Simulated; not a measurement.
Runs of the program on TlCoF3. The structure is cubic, space group Pm-3m (No. 221). The conventional cell has a = 4.200 Å, b = 4.200 Å, c = 4.200 Å, α = 90.00°, β = 90.00°, γ = 90.00°. Tl (site symmetry m-3m) is surrounded by 12 F at 2.97 Å. Co (site symmetry m-3m) is surrounded by 6 F at 2.10 Å. Around F (site symmetry 4/mmm) lie 2 Co at 2.10 Å. The cell comes from a database or a generator and needn't be the stable form of this composition.

```csv
fixed moment (μB),pressure (GPa),moment (μB)
2.0,-3.0,2.00
2.5,(b),2.50
4.0,(a),4.00
1.0,-3.9,1.00
1.5,-3.8,1.50
```

Alike in all rows: task single point; level PBE; potentials or basis built-in PAW; spin collinear, ferromagnetic start; cell as given; k mesh 5 × 5 × 5; cutoff (eV) 420; smearing fermi-dirac 0.05 eV.

Problem. Fill in the values left out.

Solution. (a) -0.1; (b) -1.9.

Caveats: the total moment is fixed, so each spin has its own Fermi level; a cell with one magnetic atom can't hold antiferromagnetic order, which such compounds often take; the thresholds are loose for stress.

Cost: 5 timed runs behind this (PBE single point; inputs of 5 atoms) took 1.1 to 2 s of wall time each (median 1.6 s), on 2 threads of Intel Xeon 6975P-C (Granite Rapids). The hosts were shared with other jobs. The program was a development build.
